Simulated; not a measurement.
A plane-wave DFT run (scalar-relativistic PAW potentials unless the input names others): input and command.

```yaml
crystal:
  lattice:
    - [3.717769567, 0.0, 0.0]
    - [-1.8588847835, 3.2196828904, 0.0]
    - [0.0, 0.0, 5.0224785762]
  atoms:
    - { symbol: Pt, position: [0.0, 0.0, 0.0] }
    - { symbol: S, position: [0.3333333333, 0.6666666667, 0.2278260679] }
    - { symbol: S, position: [0.6666666667, 0.3333333333, 0.7721739321] }
basis:
  ecutwfc: 500
kpoints:
  mp_grid: { grid: [12, 12, 7] }
hamiltonian:
  xc: r2scan
scf:
  max_iter: 60
output:
  forces: true
  eigenvalues: true
  stress: true
```

```bash
dft run input.yaml --threads 2 --pin off --max-ram 5120MiB --backend cpu --events-out ev --progress --plain --runs-dir out
```

Problem. Will this input run?

Solution. The program refuses it, because of no occupation method (scf.occupations: {"method": "gaussian", "width": 0.02} → not typed). With the sound run's settings it is accepted.

Abridged log:
```
Error: YAML parse error: `scf.occupations.method` is required: fixed only where the cell keeps a band gap throughout the run, explicit beside scf.occupations.values (under evaluate: without them), else a smearing such as fermi_dirac (scf.occupations.width is optional; its entry in the input reference gives the default)
```